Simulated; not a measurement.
# BaGaGeH (P3m1): convergence with scf exx energy threshold

Aim: find how far scf exx energy threshold must go before the results for BaGaGeH settle, at PBE0. This setting moves, with any that are tied to it; all else stays.

Program: an electronic-structure code. These are calculated values, not measurements. Logs are shortened: lines on timing, memory, paths and dates and some standing lists are left out, and cuts for length are marked.

### 1 Starting point

Symmetry: P3m1, No. 156, trigonal system. Conventional cell: a = 4.334 Å, b = 4.334 Å, c = 5.189 Å, α = 90.00°, β = 90.00°, γ = 120.00°. Ba (site symmetry 3m) has 3 H at 2.59 Å as nearest neighbours. Ge (site symmetry 3m) is surrounded by 3 Ga at 2.56 Å. Around Ga (site symmetry 3m) lie 1 H at 1.71 Å. Around H (site symmetry 3m) lie 1 Ga at 1.71 Å.

### 2 With scf exx energy threshold 0.01

input.yaml

```yaml
crystal:
  lattice:
    - [4.3344, 0.0, 0.0]
    - [-2.1672, 3.7537005102, 0.0]
    - [0.0, 0.0, 5.1895]
  atoms:
    - { symbol: Ba, position: [0.0, 0.0, 0.0] }
    - { symbol: Ge, position: [0.3333333333, 0.6666666667, 0.4437] }
    - { symbol: Ga, position: [0.6666666667, 0.3333333333, 0.5432] }
    - { symbol: H, position: [0.6666666667, 0.3333333333, 0.873] }
hamiltonian:
  xc: pbe0
  pseudopotentials: { kind: paw }
kpoints:
  mp_grid: { grid: [4, 4, 3] }
scf:
  occupations: { method: gaussian, width: 0.1 }
  exx: { energy_threshold: 0.01 }
output:
  forces: true
  stress: true
  eigenvalues: true
```

Potentials or basis: built-in PAW.

Run with:

```console
> dft run input.yaml --threads 2 --pin off --max-ram 5632MiB --backend cpu --events-out ev --progress --plain --runs-dir out
```

Wall time 22 s (2 threads of Arm Neoverse V2, shared host); peak memory 1.2 GiB.

Results:

```
Free energy            : -14050.7106 eV
Pressure               : 0.2 GPa
Largest force          : 0.084 eV/Å
Band gap on the k mesh : 1.74 eV, indirect (least direct gap 1.90 eV)
```

### 3 With scf exx energy threshold 0.001

input.yaml: that of step 2 with these lines changed.

```diff
@@ -17,3 +17,3 @@
   occupations: { method: gaussian, width: 0.1 }
-  exx: { energy_threshold: 0.01 }
+  exx: { energy_threshold: 0.001 }
 output:
```

Potentials or basis: built-in PAW.

Run with:

```console
> dft run input.yaml --threads 2 --pin off --max-ram 5632MiB --backend cpu --events-out ev --progress --plain --runs-dir out
```

Wall time 22 s (2 threads of Arm Neoverse V2, shared host); peak memory 1.2 GiB.

What came out:

| Quantity | Value |
| --- | --- |
| Free energy | -14050.7106 eV |
| Pressure | 0.2 GPa |
| Largest force | 0.084 eV/Å |
| Band gap on the k mesh | 1.74 eV, indirect (least direct gap 1.90 eV) |

### 4 With scf exx energy threshold 0.0001

input.yaml: that of step 3 with these lines changed.

```diff
@@ -17,3 +17,3 @@
   occupations: { method: gaussian, width: 0.1 }
-  exx: { energy_threshold: 0.001 }
+  exx: { energy_threshold: 0.0001 }
 output:
```

Run with:

```console
> dft run input.yaml --threads 2 --pin off --max-ram 5632MiB --backend cpu --events-out ev --progress --plain --runs-dir out
```

It took 22 s on 2 threads of Arm Neoverse V2, shared host; peak memory 1.2 GiB.

Results:

| Item | Value |
| --- | --- |
| Free energy | -14050.7106 eV |
| Pressure | 0.2 GPa |
| Largest force | 0.084 eV/Å |
| Band gap on the k mesh | 1.74 eV, indirect (least direct gap 1.90 eV) |

### 5 With scf exx energy threshold 1e-05

input.yaml: that of step 4 with these lines changed.

```diff
@@ -17,3 +17,3 @@
   occupations: { method: gaussian, width: 0.1 }
-  exx: { energy_threshold: 0.0001 }
+  exx: { energy_threshold: 1.0e-05 }
 output:
```

Run with:

```console
> dft run input.yaml --threads 2 --pin off --max-ram 5632MiB --backend cpu --events-out ev --progress --plain --runs-dir out
```

Run time: 22 s. Hardware: 2 threads of Arm Neoverse V2, shared host; peak memory 1.2 GiB.

It converged, with:

```
Free energy            : -14050.7106 eV
Pressure               : 0.2 GPa
Largest force          : 0.084 eV/Å
Band gap on the k mesh : 1.74 eV, indirect (least direct gap 1.90 eV)
```

### 6 With scf exx energy threshold 1e-06

input.yaml: that of step 5 with these lines changed.

```diff
@@ -17,3 +17,3 @@
   occupations: { method: gaussian, width: 0.1 }
-  exx: { energy_threshold: 1.0e-05 }
+  exx: { energy_threshold: 1.0e-06 }
 output:
```

Potentials or basis: built-in PAW.

Run with:

```console
> dft run input.yaml --threads 2 --pin off --max-ram 5632MiB --backend cpu --events-out ev --progress --plain --runs-dir out
```

Wall time 22 s (2 threads of Arm Neoverse V2, shared host); peak memory 1.2 GiB.

Results (log left out):

* Free energy: -14050.7106 eV
* Pressure: 0.2 GPa
* Largest force: 0.084 eV/Å
* Band gap on the k mesh: 1.74 eV, indirect (least direct gap 1.90 eV)

### 7 With scf exx energy threshold 1e-07

input.yaml: that of step 6 with these lines changed.

```diff
@@ -17,3 +17,3 @@
   occupations: { method: gaussian, width: 0.1 }
-  exx: { energy_threshold: 1.0e-06 }
+  exx: { energy_threshold: 1.0e-07 }
 output:
```

Potentials or basis: built-in PAW.

Run with:

```console
> dft run input.yaml --threads 2 --pin off --max-ram 5632MiB --backend cpu --events-out ev --progress --plain --runs-dir out
```

Output:

```text
Warning: output.stress: scf.convergence.dr2_threshold = 1e-7 eV (the SCF's general default) is looser than the 4e-10 eV advised for a printed stress (1e-10 eV for each atom of the cell: 4). What an SCF threshold leaves in a stress goes as its square root, and in the free energy as the threshold itself, and one threshold admits the most on a small cell: of the crystals measured, under no hybrid functional and no lock of the moments, on runs that ended without the residual-converged pass, on stresses that held no estimate of that error, the worst erred by over 100 MPa in a component at 1e-7 eV an atom and by under 5 at 1e-10. Set scf.convergence.dr2_threshold to 4e-10 eV or tighter. The threshold is an SCF's pass mark: one that does not reach it within its budget of iterations ends unconverged, or closes short of it on a stop that the run arms, and scf.convergence.dr2_threshold's page says what that costs each kind of run
Warning: output.stress: scf.exx.energy_threshold = 1e-7 eV is looser than the 4e-8 eV advised for a stress under a hybrid functional (1e-8 eV for each atom of the cell: 4). Every SCF of the exchange loop can meet its threshold on dr2 while the loop round them stops early: no threshold on dr2 bounds what that leaves in the stress. Set scf.exx.energy_threshold to 4e-8 eV or tighter. The threshold is the loop's pass mark: a loop that does not reach it within its budget of cycles ends unconverged, and scf.exx.energy_threshold's page has the law
Warning: RAYON_NUM_THREADS=2 ignored (pool sized by the plan → 2); use --threads N
Engine: dft, aarch64-unknown-linux-gnu
Pseudopotentials: kind: paw
Pseudopotential: Ba, paw, valence charge 10, recommended cutoff 420 eV (normal), Ba.paw
Pseudopotential: Ge, paw, valence charge 14, recommended cutoff 420 eV (normal), Ge.paw
Pseudopotential: Ga, paw, valence charge 13, recommended cutoff 420 eV (normal), Ga.paw
Pseudopotential: H, paw, valence charge 1, recommended cutoff 420 eV (normal), H.paw
Functional definition: PBE0
  parameter a = 0.25
  parameter kappa = 0.804
  parameter beta = 0.06672455060314922
  exchange = (1 - a)*pbe_x(kappa = kappa, mu = beta*pi^2/3) + a*exact_x
  correlation = pbe_c(beta = beta)
Crystal: 4 atoms, lattice volume = 84.433 Å³
Basis set: ecut = 420 eV, 1643 PW (Γ), exchange–correlation on 60×60×72 points (8 copies of the dense FFT grid, shifted against one another)
Bands: 23, of which v1, the nominal top of the filled ones, is band 19 counted from 1 (18 counted from 0)
Symmetry: 6 space group operations
Space group: P3m1 (ITA 156), of the structure as read, at distance tolerance 4.4e-5 Å
k-points: 9 of 48 (time reversal used)
Non-local potential: Ba, projectors of the file, l = 0: 3, l = 1: 2, l = 2: 2, l = 3: 2
Non-local potential: Ge, projectors of the file, l = 0: 2, l = 1: 2, l = 2: 3, l = 3: 1
Non-local potential: Ga, projectors of the file, l = 0: 2, l = 1: 2, l = 2: 3, l = 3: 1
Non-local potential: H, projectors of the file, l = 0: 2, l = 1: 1
PAW form: soft (Blöchl's): semilocal exchange-correlation on the pseudo side does not see the compensation charge
PAW frozen core: Ba, regenerated for the run's functional, and the local potential with it (the file was generated under x = pbe(κ = 0.804, μ = 0.2195149727645171), c = pbe(β = 0.06672455060314922))
PAW frozen core: Ge, regenerated for the run's functional, and the local potential with it (the file was generated under x = pbe(κ = 0.804, μ = 0.2195149727645171), c = pbe(β = 0.06672455060314922))
PAW frozen core: Ga, regenerated for the run's functional, and the local potential with it (the file was generated under x = pbe(κ = 0.804, μ = 0.2195149727645171), c = pbe(β = 0.06672455060314922))
PAW one-centre angular grid: Ba, 194 points (default); XC on 64 Gauss nodes
PAW one-centre angular grid: Ge, 590 points (default); XC on 64 Gauss nodes
[... 35 lines left out ...]
SCF 3 converged in 6 iterations: F = -14050.710624 eV  dr2 = 3.41e-10
  Residual-converged pass: ⟨swp⟩=3.6  Hψ=545  notcnv=0  max |occ|·‖R‖ = 6.3e-7 eV (tolerance 6.3e-7 eV)  dr2=3.49e-10  dr2_onsite=2.69e-10  max |Δocc| = 1.2e-42
hybrid outer 2: dexx = +3.082e-6 eV, tail = 3.97e-8 eV, Δε = 4.95e-3 eV (about 1.55e-4 eV left of the loop's levels), ΔF = 4.34e-3 eV/Å (tail 8.05e-4)
Frozen-core exchange: fock
SCF iter   1: F=—  HF=-14050.710624 eV  |F-HF|=—  |Δ(HF+E_count)|=         —  Δρ=2.27e-6  dr2=2.00e-9  ethr=5.22e-10  ⟨swp⟩=7.9  Hψ=529  notcnv=0
SCF iter   2: F=-14050.710624 eV  HF=-14050.710624 eV  |F-HF|=2.20e-10  |Δ(HF+E_count)|=  5.66e-10  Δρ=1.04e-6  dr2=5.28e-10  ethr=4.81e-12  ⟨swp⟩=4.7  Hψ=655  notcnv=0
SCF 4 converged in 2 iterations: F = -14050.710624 eV  dr2 = 5.28e-10
  Residual-converged pass: ⟨swp⟩=3.0  Hψ=412  notcnv=0  max |occ|·‖R‖ = 7.6e-7 eV (tolerance 7.7e-7 eV)  dr2=5.29e-10  dr2_onsite=3.54e-10  max |Δocc| = 1.9e-43
hybrid outer 3: dexx = +1.359e-9 eV, tail = 1.78e-9 eV, Δε = 1.45e-4 eV (about 4.71e-5 eV left of the loop's levels), ΔF = 6.73e-5 eV/Å (tail 1.11e-4)
hybrid SCF converged: 3 outer / 15 inner (+3 warm-up), last move |dexx| = 1.36e-9 eV, tail = 1.78e-9 eV
Stability not checked: this state was not tested for a lower state beside it, because the functional holds exact exchange (a hybrid, or Hartree-Fock), whose exchange loop this test does not read (fock_operator; see scf.lower_state_search)
Free energy (F): -14050.710624 eV
Frozen-core exchange: fock
Harris-Foulkes:  -14050.710624 eV  (|F-HF|=2.20e-10)
Internal energy: -14050.710624 eV  (E = F + TS)
E sigma→0 (E₀):  -14050.710624 eV
Fermi energy:    8.777059 eV
--- Per-component energies (eV) ---
  E_band       = -321.203259
  E_kinetic    = 408.751086
  E_local      = -5120.200999  (includes V_loc(G=0)·N_el)
  E_nonlocal   = 903.275816
  E_hartree    = 2313.815298
  E_xc         = -248.598298
  E_vxc        = -209.603740  (∫ρ·V_xc dr)
  E_exx        = -138.668263  (= α·E_x^exact, valence–valence)
  E_paw        = -9177.513380  (= ΣΔE_a)
  E_vpaw       = -653.717885  (= ΣTr[D̂ρ^β])
  E_aug_tail   = -0.001038  (compensation charges beyond the density's cutoff)
  E_ewald      = -2991.076346
  E_core_change = -0.494498  (= ΣΔE_core)
  E_smearing   = -0.000000  (= −TS)
  E_closure    = -0.000000  (closes the sum)
  Σ components = -14050.710624   (vs F -14050.710624, Δ=0.00e0)
--- Forces (eV/Å), atoms counted from 1 ---
  atom   1  Ba    -0.00000000    -0.00000000    -0.07177227
  atom   2  Ge    -0.00000000    -0.00000000    -0.05491769
  atom   3  Ga     0.00000000     0.00000000     0.04228413
  atom   4  H      0.00000000    -0.00000000     0.08441112
  max |Σ_I F_I| component: 5.29e-6 eV/Å
--- Stress (GPa, compression-positive) ---
        0.207119       0.000000       0.000000
        0.000000       0.207119       0.000000
        0.000000       0.000000       0.116094
  P = ⅓ Tr σ = 0.1768 GPa (1.768 kbar)
--- Band table (eV; the first three rows and the last of 9) ---
  k-point 0: bands = ["-21.5586", "-18.7013", "-18.7013", "-18.6480", "-18.6480", "-18.6377", "-9.4144", "-9.3291", "-9.3291", "-9.3017", "-9.3017", "-5.9464", "-5.5006", "-5.5006", "-2.9364", "2.9748", "6.8935", "7.5767", "7.5767", "9.7585", "12.9039", "12.9039", "13.6696"]
  k-point 1: bands = ["-21.5553", "-18.7013", "-18.7013", "-18.6481", "-18.6481", "-18.6375", "-9.4116", "-9.3291", "-9.3291", "-9.3021", "-9.3021", "-6.2627", "-5.4936", "-5.4936", "-2.1651", "2.0222", "7.6874", "7.9074", "7.9074", "9.8089", "11.4343", "11.4343", "12.2895"]
  k-point 2: bands = ["-21.5307", "-18.7016", "-18.7002", "-18.6484", "-18.6481", "-18.6370", "-9.4100", "-9.3353", "-9.3238", "-9.3057", "-9.2980", "-5.9863", "-5.8400", "-5.5764", "-2.0727", "2.2158", "5.3318", "7.0824", "7.2583", "10.5752", "11.9366", "12.4253", "12.8318"]
  k-point 8: bands = ["-21.5004", "-18.7013", "-18.6998", "-18.6486", "-18.6478", "-18.6360", "-9.4006", "-9.3386", "-9.3231", "-9.3072", "-9.2943", "-6.1443", "-5.8774", "-5.7854", "-0.9564", "1.1049", "4.2933", "5.5110", "7.2306", "12.1216", "12.6990", "13.1288", "13.5348"]
```

Wall time 25 s (2 threads of Arm Neoverse V2, shared host); peak memory 1.2 GiB.

Results:

```
Free energy            : -14050.7106 eV
Pressure               : 0.2 GPa
Largest force          : 0.084 eV/Å
Band gap on the k mesh : 1.74 eV, indirect (least direct gap 1.90 eV)
```

### 8 Result

| scf exx energy threshold | energy less the tightest run, at zero smearing (meV/atom) | SCF cycles | CPU time (s) | peak memory (GiB) |
| --- | --- | --- | --- | --- |
| 0.01 | 0.00 | 15 | 42 | 1.2 |
| 0.001 | 0.00 | 15 | 41 | 1.2 |
| 0.0001 | 0.00 | 15 | 42 | 1.2 |
| 1e-05 | 0.00 | 15 | 41 | 1.2 |
| 1e-06 | 0.00 | 15 | 41 | 1.2 |
| 1e-07 | 0.00 | 18 | 47 | 1.2 |

Against the tightest run, the energy stays within 1 meV/atom from 0.01 on. The tightest run that finished is the yardstick and may itself not be fully converged.

Caveats: odd divisions of the mesh miss points on the zone boundary, where band edges often lie, so the gap on the mesh can be too wide; spin-orbit coupling is left out, which moves the levels of the heavy elements; the PAW data sets come from PBE, with cores solved anew for the run's functional, which leaves a small shift of forces and pressure; the thresholds are loose for stress.
